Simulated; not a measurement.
Mn3Si: equation of state with PBEsol

Crystal: Mn3Si.

```xyz
4
Lattice="0.0000 2.8610 2.8610 2.8610 0.0000 2.8610 2.8610 2.8610 0.0000" Properties=species:S:1:pos:R:3 pbc="T T T"
Mn    4.2915    4.2915    4.2915
Mn    1.4305    1.4305    1.4305
Mn    2.8610    2.8610    2.8610
Si    0.0000    0.0000    0.0000
```

```json
{
 "Program": "unnamed code",
 "Task": "equation of state",
 "Functional": "PBEsol",
 "Potentials or basis": "all-electron LAPW, scalar-relativistic",
 "Basis error allowed": "0.001 eV/atom",
 "k mesh": "8 × 8 × 8",
 "Occupations": "fermi-dirac, width 0.05 eV",
 "Spin": "collinear spin, ferromagnetic start",
 "Starting moments": "[4.0, 4.0, 4.0, 0.0] μB"
}
```

```yaml
Equilibrium_volume: "10.78 Å³/atom (rough: see the caveat)"
Bulk_modulus: 228 GPa (rough)
```

Energy against volume, from the lowest point:
```
volume (Å³/atom)  energy (meV/atom)
          11.007               0.00
          11.241               9.87
          11.475              25.50
          11.709              46.32
          11.943              71.77
          12.177             101.35
          12.412             134.57
```

All runs of the series together: 99 s on 4 threads of Intel(R) Xeon(R) 6975P-C (Granite Rapids) (shared host).

Caveat: the minimum lies near or beyond the end of the volumes run; the starting moments weren't kept.
